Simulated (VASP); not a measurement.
# Sm: equation of state with PBE

Sm:

```
CELL_PARAMETERS angstrom
-1.81730 1.81730 2.56099
1.81730 -1.81730 2.56099
1.81730 1.81730 -2.56099
ATOMIC_POSITIONS crystal
Sm 0.00000 0.00000 0.00000
```

This isn't the form of Sm at room conditions, which is rhombohedral.

```yaml
Program: VASP 6.6.1
Task: equation of state
Functional: PBE
Potentials_or_basis: VASP PAW PBE potentials, release 64 (Sm)
Cutoff: 520 eV
k_mesh: 10 × 10 × 10
Occupations: fermi-dirac, width 0.05 eV
Spin: collinear spin, ferromagnetic start
Starting_moments: "[5.0] μB"
```

| Property | Result |
| --- | --- |
| Equilibrium volume | 38.50 Å³/atom (rough: see the caveat) |
| Bulk modulus at fixed shape and positions | 18.6 GPa (rough) |

Energy against volume, from the lowest point:
| volume (Å³/atom) | energy (meV/atom) |
| --- | --- |
| 31.802 | 75.78 |
| 32.478 | 57.14 |
| 33.155 | 41.13 |
| 33.832 | 27.57 |
| 34.508 | 16.32 |
| 35.185 | 7.18 |
| 35.861 | 0.00 |

All runs of the series together: 24 min on 1 thread of Intel(R) Xeon(R) Platinum 8488C (Sapphire Rapids) (shared host).

Caveat: the magnetic or orbital state may not be the lowest; the minimum lies near or beyond the end of the volumes run; the cell was scaled at fixed shape and fractional positions, which overstates the stiffness of a crystal with free parameters, most of all of layers and chains. The state reached can hang on the start; a lower one may exist.
